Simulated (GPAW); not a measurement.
Crystal: WS2 (Tungstenite).

```
W S
1.0
     3.18000    0.00000    0.00000
    -1.59000    2.75396    0.00000
     0.00000    0.00000   12.50000
W S
2 4
Direct
  0.66667 0.33333 0.75000
  0.33333 0.66667 0.25000
  0.66667 0.33333 0.37500
  0.33333 0.66667 0.87500
  0.66667 0.33333 0.12500
  0.33333 0.66667 0.62500
```

```yaml
Program: GPAW 26.7.0
Task: relaxation of cell and atoms
Functional: BLYP
Dispersion: D4
Potentials_or_basis: PAW data sets generated in the run's folder for this functional
Cutoff: 600 eV
Basis: pw
k_mesh: 6 × 6 × 2
Occupations: fermi-dirac, width 0.05 eV
Spin: no spin polarisation
```

At the start: pressure 1.4 GPa; volume 18.24 Å³/atom.

Q: Where does the relaxation end?

A: Over 11 steps the energy falls by 11.8 meV/atom and the volume is 17.55 Å³/atom (-3.8 %); space group P6_3/mmc (No. 194, to 0.05 Å).

The path:
```
step  energy change (eV)  largest force (eV/Å)  pressure (GPa)  volume (Å³)
   1              0.0000                0.4632            1.44       109.47
   2             -0.0112                0.3093            0.59       109.60
   3             -0.0216                0.0259           -0.96       109.77
   4             -0.0235                0.0085           -1.15       109.71
   5             -0.0395                0.2089           -2.11       108.77
   6             -0.0538                0.2907           -2.28       107.40
   7             -0.0655                0.2203           -1.45       105.86
   8             -0.0700                0.0614           -0.49       105.46
   9             -0.0705                0.0068           -0.13       105.49
  10             -0.0705                0.0072           -0.12       105.48
  11             -0.0705                0.0009            0.01       105.32
```

Final structure:
```cif
data_structure
_symmetry_space_group_name_H-M 'P 1'
_symmetry_Int_Tables_number 1
_cell_length_a 3.1889
_cell_length_b 3.1889
_cell_length_c 11.9588
_cell_angle_alpha 90.000
_cell_angle_beta 90.000
_cell_angle_gamma 120.000
_cell_volume 105.32
loop_
_atom_site_label
_atom_site_type_symbol
_atom_site_fract_x
_atom_site_fract_y
_atom_site_fract_z
_atom_site_occupancy
W1 W 0.66667 0.33333 0.75000 1
W2 W 0.33333 0.66667 0.25000 1
S1 S 0.66667 0.33333 0.38161 1
S2 S 0.33333 0.66667 0.88161 1
S3 S 0.66667 0.33333 0.11839 1
S4 S 0.33333 0.66667 0.61839 1
```

Caveat: the k mesh is coarse; the real-space grid changes only in steps as the cell moves.

Time and hardware: the BLYP+D4 cell relaxation behind this (6 atoms in its input) took 12 min on one thread of Arm Neoverse V1. The host was shared with other jobs.
